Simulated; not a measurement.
**How much do the gradients of BI3 depend on the method?**

Cell: an entry of the Crystallography Open Database (COD), ions relaxed with PBE at fixed cell.

Space group P6_3/m (No. 176); a = 6.9909, c = 7.3642 Å, γ = 120.00°.

```csv
site,Wyckoff,site symmetry,x,y,z
B,2c,-6..,0.3333,0.6667,0.2500
I,6h,m..,0.0398,0.3536,0.2500
```

One atom of each set is listed.

First run. The numbers come from a DFT calculation (PBE, plane waves and PAW, scalar-relativistic, 420 eV cutoff, Γ-centred 5×5×4 k-points, Fermi–Dirac smearing 0.02 eV).

```
site  V_zz (10²¹ V/m²)     η
   B              2.00  0.00
   I              70.4  0.49
```

Second run. The same atoms and settings, except that the functional is r2SCAN and the cutoff is 500 eV.

(1) Given the first result, estimate the second.

Answers

(1) 

```tsv
site	V_zz	η	change of V_zz
B	2.15	0.00	+0.15
I	70.4	0.47	+0.03
```

The largest change of V_zz is on B, from 2.00 to 2.15. The whole tensor moves most on I, by 0.52 along its most changed direction. In per cent, |V_zz| changes by +8 on B, 0 on I (all sites that start above 0.5).

Without spin–orbit coupling the gradients at and beside I can be off by some per cent, at some sites by more.
For the second run: With these PAW files V_zz is typically within 2 to 3 % of all-electron values, but misses above 10 % occur on I.

Of two timed runs behind this (inputs of 8 atoms), the shorter took 12 s of wall time and the longer 17 s, on 4 threads of Intel Xeon Platinum 8488C (Sapphire Rapids). Launch command: `dft run input.yaml --threads 4 --pin off --max-ram 8192MiB --backend cpu --events-out ev --progress --plain --runs-dir out`. The hosts were shared, and the program was a development build.
